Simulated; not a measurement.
**YS: enthalpy under pressure, worked through**

Method: DFT r2SCAN, scalar-relativistic, plane waves, PAW. Settings: 500 eV cutoff, 14×14×14 k-mesh, Gaussian smearing of 0.10 eV, no spin polarisation.

Reference structure (relaxed):

```yaml
crystal:
  lattice:
    - [0.00000, 2.76310, 2.76310]
    - [2.76310, 0.00000, 2.76310]
    - [2.76310, 2.76310, 0.00000]
  atoms:
    - { symbol: Y, position: [0.50000, 0.50000, 0.50000] }
    - { symbol: S, position: [0.00000, 0.00000, 0.00000] }
```

Cell and atoms were relaxed at each target pressure within the start's symmetry (Fm-3m), at zero temperature; other phases can be more stable under pressure. H = E + PV with P the target; E is the free energy at the smearing used, whose derivative the pressure is, per atom and counted from zero pressure.

A cell with an odd number of electrons and no spin polarisation is a metal by construction and may be lower with spin.

```csv
P (GPa),V (Å³/atom),E − E0 (meV),H − H0 (meV)
0,21.095,0.0,0.0
1,20.889,0.6,131.0
4,20.314,9.6,516.8
12,19.131,67.5,1500.3
25,17.738,224.9,2992.7
50,15.972,627.5,5612.0
90,14.221,1374.9,9363.6
```

Question: Thermodynamics gives dH/dP = V along a relaxed path. Integrate V over P by the trapezoid rule and compare with the computed enthalpies.

Answer: With 1 eV/Å³ = 160.22 GPa, each step adds the mean volume times ΔP / 160.22:
```csv
P (GPa),∫V dP (meV),H − H0 (meV),difference (meV)
1,131.0,131.0,0.0
4,516.8,516.8,0.0
12,1501.6,1500.3,1.2
25,2997.4,2992.7,4.6
50,5627.4,5612.0,15.4
90,9396.5,9363.6,32.9
```

V(P) curves upward, so the trapezoid rule runs high; integrating a smooth curve through the same points (P as a polynomial of degree 4 in ln V) puts that excess at about 33.6 meV at 90 GPa, against the 32.9 meV found.

Question: At 90 GPa, how much of the enthalpy change is stored energy and how much is the PV term?

Answer: E rises by 1375 meV/atom and PV is 90 × 14.221 / 160.22 = 7989 meV/atom, so PV makes 85 % of ΔH. So between rival structures at high pressure a small difference in volume can outweigh the difference in energy: 1 % of this volume is worth 79.9 meV/atom at this pressure.

Question: What bulk modulus do the lowest pressures give?

Answer: From the pressures that the runs reached, -0.96 GPa (21.303 Å³) and 1.00 GPa (20.889 Å³), B = −ΔP/Δln V = 1.96 / 0.0196 = 100 GPa, a mean over that range.

Timing: 8 of the runs behind this (inputs of 2 atoms) took 12 to 38 s of wall time each (median 21 s), on one thread of Arm Neoverse V1 or Arm Neoverse V2. Of these: r2SCAN cell relaxation, 38 s. Launch command: `dft run input.yaml --threads 1 --pin off --max-ram 2560MiB --backend cpu --events-out ev --progress --plain --runs-dir out`. The hosts were shared with other jobs. The program was a development build.
